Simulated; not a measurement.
# MgO: the effect of functional

The system is MgO.

```xyz
2
Lattice="2.9183 0.0000 0.0000 -1.4592 2.5273 0.0000 0.0000 0.0000 2.6617" Properties=species:S:1:pos:R:3 pbc="T T T"
Mg    0.0000    0.0000    0.0000
O     0.0000    1.6849    1.3308
```

Measurements of this composition are mostly on another form, of space group No. 225.

The cell isn't the ideal one: volume scaled by 0.98.

Alike in all runs:

```yaml
Program: an electronic-structure code
Task: single point
Potentials_or_basis: all-electron LAPW, scalar-relativistic
Basis_error_allowed: 0.001 eV/atom
k_mesh: 10 × 10 × 10
Occupations: fermi-dirac, width 0.05 eV
Spin: no spin polarisation
```

Q: One run gave: gap on the mesh 3.95 eV; pressure -2.5 GPa. Which functional did it use?
A. PBEsol
B. LDA
C. r2SCAN

A: C.

```csv
functional,cutoff,gap on the mesh (eV),pressure (GPa)
LDA,300 eV (chosen from the basis error),3.11,-6.6
PBEsol,299 eV (chosen from the basis error),3.08,-1.1
r2SCAN,300 eV (chosen from the basis error),3.95,-2.5
```

A k mesh can miss the band edges.

The runs don't all hold the same shells in valence.

Wall times with 2 atoms in the input: LDA single point, 8.3 s; PBEsol single point, 8.4 s; r2SCAN single point, 9.6 s. They ran on one thread of Intel Xeon Platinum 8488C (Sapphire Rapids). This isn't a like-for-like benchmark. The hosts were shared, and the program was a development build.
